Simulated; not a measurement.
## Compressing TiCd: a fit and a missing row

TiCd, P4/nmm, a = 2.907 Å, c = 9.089 Å. The structure is a COD entry; whether it is the stable form wasn't checked. The program: PBE, PAW, 420 eV, Γ-centred 14×14×6 mesh on 4 atoms, Gaussian smearing 0.10 eV; no spin polarisation. Shape and atoms are relaxed at each volume; pressure is positive in compression.

| V (Å³/atom) | P (GPa) |
| --- | --- |
| 16.897 | ? |
| 17.473 | 9.63 |
| 18.049 | 5.82 |
| 18.625 | 2.66 |
| 19.201 | 0.01 |
| 19.777 | -2.18 |
| 20.353 | -3.98 |
| 21.121 | -5.87 |

Take V0 = 19.201 Å³/atom, count pressures from its P0 = 0.01 GPa, fit the third-order Birch–Murnaghan form to the other rows, and predict the missing pressure.

With the Eulerian strain f = ½[(V0/V)^(2/3) − 1] and y = (P − P0)/[3f(1 + 2f)^(5/2)], the form is the line y = B0 + 1.5 B0 (B0′ − 4) f. Rows (f, y): 0.03244, 84.5; 0.02106, 82.9; 0.01026, 81.8; -0.00976, 78.6; -0.01905, 76.9; -0.03078, 74.6. Means f = 0.0006950, y = 79.883; Σ(Δf)² = 0.003004, ΣΔfΔy = 0.4649; the slope is their ratio. y = 79.78 + 154.8 f GPa, so B0 = 79.8 GPa and B0′ = 4 + 2 × (154.8)/(3 × 79.78) = 5.29. At V = 16.897, f = 0.04448, y = 86.67 and P = 14.32 GPa. The run gave 14.18 GPa, so the fit is 0.14 GPa too high, a small miss on the scale of the series.

Wall time of the runs with 4 atoms in the input, where recorded: PBE cell relaxation, 82 s on one thread of Arm Neoverse V2; PBE fixed-volume relaxation (7 runs), 74 s to 2 min each on one thread (processor not recorded). The times give a sense of scale, and aren't a controlled comparison. Some hosts were shared, and the program was a development build.
